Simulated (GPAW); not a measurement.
Here is a GPAW 26.7.0 calculation.

run.py

```python
from ase.calculators.mixing import SumCalculator
from ase.filters import FrechetCellFilter
from ase.io import read, write
from ase.optimize import BFGS
from dftd4.ase import DFTD4
from gpaw import GPAW, PW

atoms = read('POSCAR')

calc = GPAW(mode=PW(800),
            xc='RPBE',
            kpts={'size': (9, 9, 9), 'gamma': True},
            occupations={'name': 'fermi-dirac', 'width': 0.05},
            nbands=24,
            convergence={'density': 1e-05, 'forces': 0.0001},
            maxiter=150,
            txt='gpaw.txt')
atoms.calc = SumCalculator([calc, DFTD4(method='rpbe')])
opt = BFGS(FrechetCellFilter(atoms), trajectory='relax.traj', logfile='-')
done = opt.run(fmax=0.01, steps=60)
calc.write('gs.gpw')
write('result.traj', atoms)
print('Converged:', done)
print('Cell:', atoms.cell.cellpar().round(4))
print('Volume:', round(atoms.get_volume(), 4))
print(atoms.get_scaled_positions().round(5))
```

File POSCAR:

```
ZrO2
1.0
    0.0000000000      2.5450727058      2.5450727058
    2.5450727058      0.0000000000      2.5450727058
    2.5450727058      2.5450727058      0.0000000000
Zr O
1 2
Direct
    0.0000000000      0.0000000000      0.0000000000
    0.7500000000      0.7500000000      0.7500000000
    0.2500000000      0.2500000000      0.2500000000
```

Potentials or basis: the program's PAW data sets (release 1.2.1) made for this functional, pw.

Launch:

```sh
$ OMP_NUM_THREADS=1 python run.py
```

Question: What does it give for the space group after relaxing (to 0.05 Å)?

Answer: Fm-3m (No. 225).

Question: What does it give for the relaxed cell?

Answer: a = 3.592 Å, b = 3.592 Å, c = 3.592 Å, α = 60.00°, β = 60.00°, γ = 60.00°.

The path:
| step | energy change (eV) | largest force (eV/Å) | pressure (GPa) | volume (Å³) |
| --- | --- | --- | --- | --- |
| 1 | 0.0000 | 0.0000 | -1.45 | 32.97 |
| 2 | -0.0003 | 0.0000 | -1.13 | 32.92 |
| 3 | -0.0007 | 0.0000 | 0.01 | 32.76 |

Caveat: the real-space grid changes only in steps as the cell moves.

The RPBE+D4 cell relaxation behind this (3 atoms in its input) took 2.1 min (wall time) on one thread of Arm Neoverse V2. The host was shared, so the time is rough.
